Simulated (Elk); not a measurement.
# TiRu: core-level binding energies

How much does it cost to lift a core electron of TiRu to the lowest free state? Whole and fractional holes are run in a cell of 4 atoms. Methods of the runs shown: Elk. Its runs: the reference run (Elk); hole of 1 electron in 3p3/2 of atom 3 (Ru) (Elk); hole of 0.5 electron in 3p3/2 of atom 3 (Ru) (Elk); hole of 1 electron in 3p1/2 of atom 3 (Ru) (Elk).

Computed with Elk 11.2.3 with local patches (DFT PBE, with the methods named in each step, unless a step's input says otherwise).

### Step 1. Starting point

It takes space group Pm-3m (No. 221, cubic). Conventional cell: a = 3.067 Å, b = 3.067 Å, c = 3.067 Å, α = 90.00°, β = 90.00°, γ = 90.00°. Ti (site symmetry m-3m) has 8 Ru at 2.66 Å as nearest neighbours. Around Ru (site symmetry m-3m) lie 8 Ti at 2.66 Å.

Coordinates:

```
CELL_PARAMETERS angstrom
0.00000 3.06700 3.06700
3.06700 0.00000 3.06700
3.06700 3.06700 0.00000
ATOMIC_POSITIONS crystal
Ti 0.25000 0.25000 0.25000
Ti 0.75000 0.75000 0.75000
Ru 0.00000 0.00000 0.00000
Ru 0.50000 0.50000 0.50000
```

Elk's input and logs are in atomic units (hartree, bohr).

Atoms are numbered in the order of the input: Ti1, Ti2, Ru3, Ru4.

### Step 2. Ground state, Elk

elk.in reads:

```
tasks
  0

xctype
  20

rgkmax
  7.0

gmaxvr
  12.0

lmaxapw
  8

lmaxo
  6

lmaxi
  3

nrmtscf
  1.5

nempty
  5

epspot
  1e-06

epsengy
  1e-05

maxscl
  120

lradstp
  4

swidth
  0.003

sppath
  './'

avec
  0.00000000000 5.79579002423 5.79579002423
  5.79579002423 0.00000000000 5.79579002423
  5.79579002423 5.79579002423 0.00000000000

atoms
  2
  'Ti.in'
  2
  0.250000000000 0.250000000000 0.250000000000   0.000 0.000 0.000
  0.750000000000 0.750000000000 0.750000000000   0.000 0.000 0.000
  'Ru.in'
  2
  0.000000000000 0.000000000000 0.000000000000   0.000 0.000 0.000
  0.500000000000 0.500000000000 0.500000000000   0.000 0.000 0.000

ngridk
  7 7 7
```

The species files are Elk's own, with the muffin-tin radius (rmt) typed in their fifth line:

```
Ti.in: 0.426401E-06    2.2800    49.1981    500    : rminsp, rmt, rmaxsp, nrmt
Ru.in: 0.301511E-06    2.4700    45.0592    600    : rminsp, rmt, rmaxsp, nrmt
```

Launch:

```bash
OMP_NUM_THREADS=1 elk
```

On the terminal:

```text
┌─────────────────────────────────┐
│ Elk code version 11.2.3 started │
└─────────────────────────────────┘

Info(readinput): the functional depends on the density's gradient
 twice the muffin-tin radial points are taken where nrmtscf is not given

┌──────────────────┐
│ Current task : 0 │
└──────────────────┘

Info(findsymcrys): atomic basis shift (lattice) :
  0.7500000000      0.7500000000      0.7500000000
See GEOMETRY.OUT for new atomic positions

┌──────────────────┐
│ Elk code stopped │
└──────────────────┘
```

INFO.OUT:

```text
┌─────────────────────────┐
│ Elk code version 11.2.3 │
└─────────────────────────┘

All units are atomic (Hartree, Bohr, etc.)

┌─────────────────────────────────────────────────┐
│ Ground-state run starting from atomic densities │
└─────────────────────────────────────────────────┘

Lattice vectors :
   0.000000000       5.795790024       5.795790024
   5.795790024       0.000000000       5.795790024
   5.795790024       5.795790024       0.000000000

Reciprocal lattice vectors :
 -0.5420473551      0.5420473551      0.5420473551
  0.5420473551     -0.5420473551      0.5420473551
  0.5420473551      0.5420473551     -0.5420473551

Unit cell volume      :    389.3748751
Brillouin zone volume :   0.6370473014

Muffin-tin inner radius fraction :   0.1000000000E-01

Nuclei treated as point charges

Species : 1 (Ti)
 parameters loaded from : Ti.in
 name : titanium
 nuclear charge    :   -22.00000000
 electronic charge :    22.00000000
 atomic mass :    87256.20317
 muffin-tin radius :    2.280000000
 number of radial points in muffin-tin :    749
 inner part over the whole radius :   0.9318598928E-02
 number on inner part of muffin-tin    :    529
 approximate nuclear radius :   0.6805665174E-04
 number of mesh points to nuclear radius :    259
 atomic positions (lattice), magnetic fields (Cartesian) :
  1 :   0.00000000  0.00000000  0.00000000    0.00000000  0.00000000  0.00000000
  2 :   0.50000000  0.50000000  0.50000000    0.00000000  0.00000000  0.00000000

Species : 2 (Ru)
 parameters loaded from : Ru.in
 name : ruthenium
 nuclear charge    :   -44.00000000
 electronic charge :    44.00000000
 atomic mass :    184239.3393
 muffin-tin radius :    2.470000000
 number of radial points in muffin-tin :    897
 inner part over the whole radius :   0.9428288051E-02
 number on inner part of muffin-tin    :    641
 approximate nuclear radius :   0.8462081736E-04
 number of mesh points to nuclear radius :    333
 atomic positions (lattice), magnetic fields (Cartesian) :
  1 :  -0.25000000 -0.25000000 -0.25000000    0.00000000  0.00000000  0.00000000
  2 :   0.25000000  0.25000000  0.25000000    0.00000000  0.00000000  0.00000000

Total number of atoms per unit cell :    4
Total muffin-tin volume :    225.5376593
 ratio of muffin-tin to unit cell volume :   0.5792301294

Spin treatment :
 spin-unpolarised

Number of Bravais lattice symmetries :   48
Number of crystal symmetries         :   96
Crystal has inversion symmetry
Real symmetric eigensolver will be used

k-point grid :      7     7     7
k-point offset :    0.000000000       0.000000000       0.000000000
k-point set is reduced with full crystal symmetry group
Total number of k-points :       20

Muffin-tin radius times maximum |G+k| :    7.000000000
 using average radius
Maximum |G+k| for APW functions       :    2.947368421
Maximum (1/2)|G+k|²                   :    4.343490305
Maximum |G| for potential and density :    12.00000000
Constant for pseudocharge density :    7
 order of it for each species :   14  14
 order of it for pair densities of each species (exact exchange by exxq0 0: 14) :    9  11
Radial integration step length :    4

G-vector grid sizes :     32    32    32
Number of G-vectors :    11311

Maximum angular momentum used for
 APW functions            :    8
 outer part of muffin-tin :    6
 inner part of muffin-tin :    3

Total nuclear charge    :   -132.0000000
Total core charge       :    76.00000000
Total valence charge    :    56.00000000
Total excess charge     :    0.000000000
Total electronic charge :    132.0000000

Effective Wigner radius, rₛ :   0.8896826638

Number of empty states         :     20
Total number of valence states :     49
Total number of core states    :     76

Third-order local-orbitals added for an l without core states : T
Total number of local-orbitals :     72

Exchange-correlation functional :     20     0     0
 Perdew-Burke-Ernzerhof, Phys. Rev. Lett. 77, 3865 (1996)
 gradient requirement :    1
 generalised gradient approximation (GGA)

Smearing type :    3
 Fermi-Dirac
Smearing width :   0.3000000000E-02
Effective electronic temperature (K) :    947.3250744

Mixing type :    3
 Broyden mixing, J. Phys. A: Math. Gen. 17, L317 (1984)

Kohn-Sham potential initialised from atomic data

┌──────────────────────────────┐
│ Self-consistent loop started │
└──────────────────────────────┘

┌─────────────────┐
│ Loop number : 1 │
└─────────────────┘

Energies :
 Fermi                       :     0.28987410337687
 sum of occupied eigenvalues :     -6401.1351939314
 electron kinetic            :      11137.865878285
 core electron kinetic       :      10755.821534114
 Coulomb                     :     -21559.053710107
 Coulomb potential           :     -17105.781790420
 nuclear-nuclear             :     -1452.5729716305
 electron-nuclear            :     -23153.241010783
 Hartree                     :      3046.7602723064
 Madelung                    :     -13006.162814897
 xc potential                :     -433.21928179646
 exchange                    :     -344.37159381976
 correlation                 :     -6.6211718494620
 electron entropic           :    -0.64252455737884E-03
 total energy                :     -10772.181240016

Density of states at Fermi energy :    19.82931783
 (states/Hartree/unit cell)

Estimated indirect band gap :   0.5795986377E-02
 from k-point 16 to k-point 12
Estimated direct band gap   :   0.2058203326E-01
 at k-point 19

Charges :
 core                        :    76.00000000
 valence                     :    56.00000000
 interstitial                :    7.194808887
 muffin-tins (core leakage)
  species : 1 (Ti)
   atom 1                    :    20.45995681     ( -0.7458464637E-06)
   atom 2                    :    20.45995681     ( -0.7458464637E-06)
  species : 2 (Ru)
   atom 1                    :    41.94263874     ( -0.1015304026E-05)
   atom 2                    :    41.94263874     ( -0.1015304026E-05)
 total in muffin-tins        :    124.8051911
 total calculated charge     :    131.9994318
 total charge                :    132.0000000
 error                       :   0.5681872088E-03

┌─────────────────┐
│ Loop number : 2 │
└─────────────────┘

Energies :
 Fermi                       :     0.29054854568586
 sum of occupied eigenvalues :     -6401.3350973096
 electron kinetic            :      11138.373995744
 core electron kinetic       :      10755.788131236
 Coulomb                     :     -21559.681664667
 Coulomb potential           :     -17104.996883795
 nuclear-nuclear             :     -1452.5729716305
 electron-nuclear            :     -23155.318965364
 Hartree                     :      3048.2102723279
 Madelung                    :     -13007.183222769
 xc potential                :     -434.71220925831
 exchange                    :     -344.41028180062
 correlation                 :     -6.6210754402590
 electron entropic           :    -0.62898426162920E-03
 total energy                :     -10772.339655148

Density of states at Fermi energy :    19.64316106
 (states/Hartree/unit cell)

Estimated indirect band gap :   0.4360760325E-02
 from k-point 16 to k-point 15
Estimated direct band gap   :   0.2006004545E-01
 at k-point 19

Charges :
 core                        :    76.00000000
 valence                     :    56.00000000
 interstitial                :    7.166116699
 muffin-tins (core leakage)
  species : 1 (Ti)
   atom 1                    :    20.42385632     ( -0.7458469113E-06)
   atom 2                    :    20.42385632     ( -0.7458469113E-06)
  species : 2 (Ru)
   atom 1                    :    41.99308533     ( -0.1015690817E-05)
   atom 2                    :    41.99308533     ( -0.1015690817E-05)
 total in muffin-tins        :    124.8338833
 total calculated charge     :    131.9994305
 total charge                :    132.0000000
 error                       :   0.5695190668E-03

RMS change in Kohn-Sham potential (target) :   0.3159270993     (  0.1000000000E-05)
Absolute change in total energy (target)   :   0.1584151317     (  0.1000000000E-04)

[... loops left out ...]

┌──────────────────┐
│ Loop number : 16 │
└──────────────────┘

Energies :
 Fermi                       :     0.40179427213887
 sum of occupied eigenvalues :     -6393.4885103744
 electron kinetic            :      11154.116018422
 core electron kinetic       :      10755.131331073
 Coulomb                     :     -21573.397150705
 Coulomb potential           :     -17089.079685390
 nuclear-nuclear             :     -1452.5729716305
 electron-nuclear            :     -23199.642761142
 Hartree                     :      3078.8185820673
 Madelung                    :     -13028.857308010
 xc potential                :     -458.52484340633
 exchange                    :     -345.54626303513
 correlation                 :     -6.6143216389491
 electron entropic           :    -0.10984967503634E-02
 total energy                :     -10771.442815454

Density of states at Fermi energy :    39.86490301
 (states/Hartree/unit cell)

Estimated indirect band gap :   0.2624638335E-02
 from k-point 12 to k-point 19
Estimated direct band gap   :   0.2747910931E-02
 at k-point 19

Charges :
 core                        :    76.00000000
 valence                     :    56.00000000
 interstitial                :    6.283675795
 muffin-tins (core leakage)
  species : 1 (Ti)
   atom 1                    :    20.17234347     ( -0.7459224847E-06)
   atom 2                    :    20.17234347     ( -0.7459224847E-06)
  species : 2 (Ru)
   atom 1                    :    42.68581863     ( -0.1023592432E-05)
   atom 2                    :    42.68581863     ( -0.1023592432E-05)
 total in muffin-tins        :    125.7163242
 total calculated charge     :    131.9993185
 total charge                :    132.0000000
 error                       :   0.6815493234E-03

RMS change in Kohn-Sham potential (target) :   0.3050984982E-06 (  0.1000000000E-05)
Absolute change in total energy (target)   :   0.7354956324E-06 (  0.1000000000E-04)

Convergence targets achieved

┌──────────────────┐
│ Loop number : 17 │
└──────────────────┘

Energies :
 Fermi                       :     0.40179424978039
 sum of occupied eigenvalues :     -6393.4885103729
 electron kinetic            :      11154.116016187
 core electron kinetic       :      10755.131329060
 Coulomb                     :     -21573.397149637
 Coulomb potential           :     -17089.079688423
 nuclear-nuclear             :     -1452.5729716305
 electron-nuclear            :     -23199.642756008
 Hartree                     :      3078.8185780017
 Madelung                    :     -13028.857305425
 xc potential                :     -458.52483813629
 exchange                    :     -345.54626292384
 correlation                 :     -6.6143216344643
 electron entropic           :    -0.10984968777842E-02
 total energy                :     -10771.442816505

Density of states at Fermi energy :    39.86490611
 (states/Hartree/unit cell)

Estimated indirect band gap :   0.2624646680E-02
 from k-point 12 to k-point 19
Estimated direct band gap   :   0.2747917768E-02
 at k-point 19

Charges :
 core                        :    76.00000000
 valence                     :    56.00000000
 interstitial                :    6.283675806
 muffin-tins (core leakage)
  species : 1 (Ti)
   atom 1                    :    20.17234368     ( -0.7459223195E-06)
   atom 2                    :    20.17234368     ( -0.7459223195E-06)
  species : 2 (Ru)
   atom 1                    :    42.68581842     ( -0.1023591356E-05)
   atom 2                    :    42.68581842     ( -0.1023591356E-05)
 total in muffin-tins        :    125.7163242
 total calculated charge     :    131.9993184
 total charge                :    132.0000000
 error                       :   0.6815503492E-03

┌──────────────────────────────┐
│ Self-consistent loop stopped │
└──────────────────────────────┘

Wrote STATE.OUT
```

EVALCORE.OUT:

```text
Species :    1 (Ti), atom :    1
 n =  1, l =  0, k =  1 :   -178.2917689
 n =  2, l =  0, k =  1 :   -19.13246872
 n =  2, l =  1, k =  1 :   -15.86707222
 n =  2, l =  1, k =  2 :   -15.65500571

Species :    1 (Ti), atom :    2
 n =  1, l =  0, k =  1 :   -178.2917689
 n =  2, l =  0, k =  1 :   -19.13246872
 n =  2, l =  1, k =  1 :   -15.86707222
 n =  2, l =  1, k =  2 :   -15.65500571

Species :    2 (Ru), atom :    1
 n =  1, l =  0, k =  1 :   -805.2540607
 n =  2, l =  0, k =  1 :   -115.3089948
 n =  2, l =  1, k =  1 :   -106.5048183
 n =  2, l =  1, k =  2 :   -101.6933475
 n =  3, l =  0, k =  1 :   -19.87308956
 n =  3, l =  1, k =  1 :   -16.45814801
 n =  3, l =  1, k =  2 :   -15.64163367
 n =  3, l =  2, k =  2 :   -9.599662296
 n =  3, l =  2, k =  3 :   -9.440554147

Species :    2 (Ru), atom :    2
 n =  1, l =  0, k =  1 :   -805.2540607
 n =  2, l =  0, k =  1 :   -115.3089948
 n =  2, l =  1, k =  1 :   -106.5048183
 n =  2, l =  1, k =  2 :   -101.6933475
 n =  3, l =  0, k =  1 :   -19.87308956
 n =  3, l =  1, k =  1 :   -16.45814801
 n =  3, l =  1, k =  2 :   -15.64163367
 n =  3, l =  2, k =  2 :   -9.599662296
 n =  3, l =  2, k =  3 :   -9.440554147
```

It took 17 s on 1 thread of Arm Neoverse V1, shared host; peak memory 0.06 GiB.

In short: no gap.

(Part 1 of 4 ends here.)
